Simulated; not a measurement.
HfCo (Pm-3m); total moment held at 0.3 μB.

```
Hf Co
1.0
     3.16400    0.00000    0.00000
     0.00000    3.16400    0.00000
     0.00000    0.00000    3.16400
Hf Co
1 1
Cartesian
  1.5820 1.5820 1.5820
  0.0000 0.0000 0.0000
```

The source of the geometry is a structure as deposited in COD; atoms and cell stay fixed.

Settings: PBE, 9×9×9 k mesh, Fermi–Dirac smearing of 0.05 eV. PAW means the program on its default frozen-core files. Site moments are integrated in spheres about the atoms. Start moments (μB): Co2 0.3.

The self-consistent cycle went as follows.

| iteration | Harris–Foulkes energy less the last (meV) | density residual (eV) | M (μB) | ∫|m| (μB) |
| --- | --- | --- | --- | --- |
| 1 | -1480.310 | 1.4e+01 | 0.3000 | 0.3000 |
| 2 | -712.503 | 4.6e+00 | 0.3000 | 0.3371 |
| 3 | -314.610 | 1.3e+00 | 0.3000 | 0.3010 |
| 4 | -68.524 | 9.4e-01 | 0.3000 | 0.3932 |
| 5 | -43.853 | 5.5e-01 | 0.3000 | 0.4234 |
| 6 | -10.154 | 7.5e-02 | 0.3000 | 0.4208 |
| 7 | -3.997 | 6.0e-02 | 0.3000 | 0.4530 |
| 8 | -0.143 | 3.3e-03 | 0.3000 | 0.4993 |
| 9 | -0.158 | 2.0e-03 | 0.3000 | 0.5340 |
| 10 | -0.003 | 2.2e-05 | 0.3000 | 0.5463 |
| 11 | 0.000 | 6.2e-07 | 0.3000 | 0.5483 |
| 12 | 0.000 | 8.9e-07 | 0.3000 | 0.5482 |
| 13 | 0.000 | 2.4e-09 | 0.3000 | 0.5482 |

Site moments (μB): Hf1 -0.05, Co2 0.42. Cell moment 0.30 μB.

The runs typed with the search for lower states off end where their start leads. Spin–orbit coupling is left out although heavy atoms are present. The magnetic state is the one that this cell and start allow. It needn't be the compound's measured order, which may need a larger cell or be absent.

Timing: the run behind this (2 atoms in its input) took 3.9 s of wall time on one thread of Arm Neoverse V2, with a peak memory of 0.32 GiB. The command was `dft run input.yaml --threads 1 --pin off --max-ram 3072MiB --backend cpu --events-out ev --progress --plain --runs-dir out`. The host was shared with other jobs. The program was a development build.
